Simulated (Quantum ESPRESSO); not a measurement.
This Quantum ESPRESSO 7.5 run on Hf3Te2 needs a look.

File run.py:

```python
import numpy as np
from ase.calculators.espresso import Espresso, EspressoProfile
from ase.io import read

atoms = read('Hf3Te2.cif')

input_data = {
    'control': {'calculation': 'scf', 'prefix': 'pwscf', 'outdir': './tmp', 'tprnfor': True, 'tstress': True, 'disk_io': 'nowf'},
    'system': {'ecutwfc': 45.0, 'ecutrho': 360.0, 'nbnd': 33, 'input_dft': 'rpbe', 'occupations': 'smearing', 'smearing': 'mp', 'degauss': 0.00734986},
    'electrons': {'conv_thr': 1e-09, 'electron_maxstep': 50, 'mixing_beta': 0.002, 'mixing_ndim': 1},
}
pseudopotentials = {'Hf': 'hf_pbe_v1.uspp.F.UPF', 'Te': 'te_pbe_v1.uspp.F.UPF'}
profile = EspressoProfile(command='pw.x', pseudo_dir='pseudo')
dft = Espresso(profile=profile, input_data=input_data, pseudopotentials=pseudopotentials, kpts=(5, 5, 7), koffset=(0, 0, 0))
atoms.calc = dft

print(f'energy {atoms.get_potential_energy():.8f} eV')
print('forces (eV/A)')
print(np.round(atoms.get_forces(), 6))
print('stress (eV/A^3, Voigt)')
print(np.round(atoms.get_stress(), 8))
print(f'Fermi level {dft.get_fermi_level():.4f} eV')
```

File Hf3Te2.cif:

```cif
data_Hf3Te2
_cell_length_a 9.71416306
_cell_length_b 9.71416306
_cell_length_c 9.71416306
_cell_angle_alpha 158.14086796
_cell_angle_beta 158.14086796
_cell_angle_gamma 31.10698295
_space_group_name_H-M_alt 'P1'
_space_group_name_Hall 'P 1'
_space_group_IT_number 1
loop_
_space_group_symop_operation_xyz
'x,y,z'
loop_
_atom_site_label
_atom_site_type_symbol
_atom_site_symmetry_multiplicity
_atom_site_Wyckoff_symbol
_atom_site_fract_x
_atom_site_fract_y
_atom_site_fract_z
_atom_site_occupancy
Hf1 Hf 1 a 0.9428309900 0.8913533500 0.0123728000 1
Hf2 Hf 1 a 0.0730048400 0.1130797400 0.9972733600 1
Hf3 Hf 1 a 0.5037153000 0.4997296500 0.0127461000 1
Te1 Te 1 a 0.3319262600 0.3456235000 0.9970199300 1
Te2 Te 1 a 0.6485226100 0.6502137700 0.9805878100 1
```

Potentials or basis: GBRV 1.5 PBE.

Launch:

```console
$ OMP_NUM_THREADS=1 python run.py
```

Output:

```text

```

espresso.pwo:

```text
[... 132 lines left out ...]
     estimated scf accuracy    <      14.02809156 Ry

     iteration #  3     ecut=    45.00 Ry     beta= 0.00
     Davidson diagonalization with overlap
```

Problem. What happened, and what is wrong with the input?

Solution. The run was cut off at its time limit. The input holds a flaw that was put in on purpose: mixing far too weak (mixing_beta = 0.002; mixing_ndim = 1).

Cost: the Quantum ESPRESSO run behind this (5 atoms in its input, 3 SCF iterations) was stopped at its time limit after 3.3 min of wall time on one thread of AMD EPYC 9R14 (Zen 4). The host was shared with other jobs, which can slow a run.
